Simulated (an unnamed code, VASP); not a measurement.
**NiH in VASP and in the unnamed code**

```xyz
2
Lattice="0.0000 1.8387 1.8387 1.8387 0.0000 1.8387 1.8387 1.8387 0.0000" Properties=species:S:1:pos:R:3 pbc="T T T"
Ni    0.0216   -0.0497    0.0373
H     1.8192    1.8252    1.8524
```

Change from the starting cell: atoms moved at random, drawn with an rms of 0.05 Å.

Alike in both runs: task single point; functional PBE; k mesh 12 × 12 × 12; occupations fermi-dirac, width 0.05 eV; collinear spin, ferromagnetic start.

|  | VASP | unnamed code |
| --- | --- | --- |
| version | VASP 6.6.1 | unnamed code |
| potentials or method | VASP PAW PBE potentials, release 64 (Ni, H) | unnamed-code PAW |
| plane-wave cutoff (eV) | 520 | 420 |
| valence electrons in the cell | 11 | 19 |

|  | VASP | unnamed code | unnamed code less VASP |
| --- | --- | --- | --- |
| gap on the k mesh at the Fermi level (eV) | none | none | - |
| pressure (GPa) | 8.0 | 8.1 | +0.03 |
| largest component of the traceless stress (GPa) | 0.11 | 0.11 | -0.003 |
| rms of the force components (eV/Å) | 0.047 | 0.044 | -0.0029 |
| net moment per atom (μB) | 0.00 | 0.00 | 0.000 |

Atom by atom the forces differ by 0.003 eV/Å (rms over components). A gap of «none» marks a metal or a gap that the smearing closes. The two sets of potentials don't hold the same shells in valence.

Caveats: the starting moments weren't kept (unnamed code).

Run times:

- unnamed code: 44 s of wall time on 1 thread of an Intel Xeon at 2.3 GHz, started by `dft run input.yaml --threads 1 --pin off --max-ram 3584MiB --backend cpu --events-out ev --progress --plain --runs-dir out`.

Each time is that of a single run on a host shared with other jobs, which can slow it. A run may also have computed things that aren't shown. The unnamed code was a development build.
